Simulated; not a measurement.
## Competing spin states in YMn2Si2

```xyz
5
Lattice="-1.9620 1.9620 5.2285 1.9620 -1.9620 5.2285 1.9620 1.9620 -5.2285" Properties=species:S:1:pos:R:3 pbc="T T T"
Y     0.0000    0.0000    0.0000
Mn    0.0000    1.9620    2.6143
Mn    1.9620    0.0000    2.6143
Si    0.0000    0.0000    3.9214
Si    0.0000    0.0000    6.5356
```

All energies were calculated with an electronic-structure code (r2SCAN; 500 eV; 8×8×8 Γ-centred mesh; fermi-dirac occupations of width 0.050 eV). The atoms are fixed and numbered as listed; spin is collinear, without spin-orbit coupling.

The cycle has several fixed points for this cell. Moments (μB):

```
state   Mn2    Mn3  other atoms together  size of the net moment a cell
    A  2.25   2.25                 -0.30                           4.21
    B  0.00   0.00                  0.00                           0.00
    C  2.88  -2.88                  0.00                           0.00
```

Site moments are taken in small spheres that don't touch (radius about 0.4 of the atom's shortest bond), so those of the magnetic atoms read low, and they needn't add up to the net moment. State B was run without spin polarisation.

Question: Which state has the lowest energy at zero smearing, and how far up are the others?

Answer: State A (parallel moments) is lowest; C (antiparallel, compensated) lies 27 meV above it, B (without moments) lies 292 meV above it, all counted an atom of the cell.

Question: Which states have a gap on the mesh, and what pressure does each exert on this cell?

Answer: A: no gap, -1.7 GPa; B: no gap, -8.6 GPa; C: no gap, 5.1 GPa (positive in compression). Moments take up room: without them the pressure is lower, so that state wants a smaller cell.

Question: How much does the cell gain by forming moments?

Answer: 292 meV an atom of the cell, or 729 meV for each Mn atom, against state B, which has none. In a metal like this the level decides whether moments form at all, so this is no ordering energy.

The cell is that of a Crystallography Open Database entry, unchanged. Note on the entry: the entry's cell lengths or inner coordinates differ somewhat from later room-temperature determinations.

Caveats: only orders that fit this cell and collinear spins were tried, so the true order may need a larger cell or canted moments; atoms and cell are not relaxed, and each state would relax in its own way; r2SCAN overestimates the moments and magnetic energies of itinerant metals, and can make a paramagnetic metal magnetic; the k mesh is coarse, so differences of a few meV are uncertain where a state is a metal; one start a pattern, so a lower state of the same pattern may exist; the atoms stand off equilibrium, with forces up to 0.8 eV/Å.
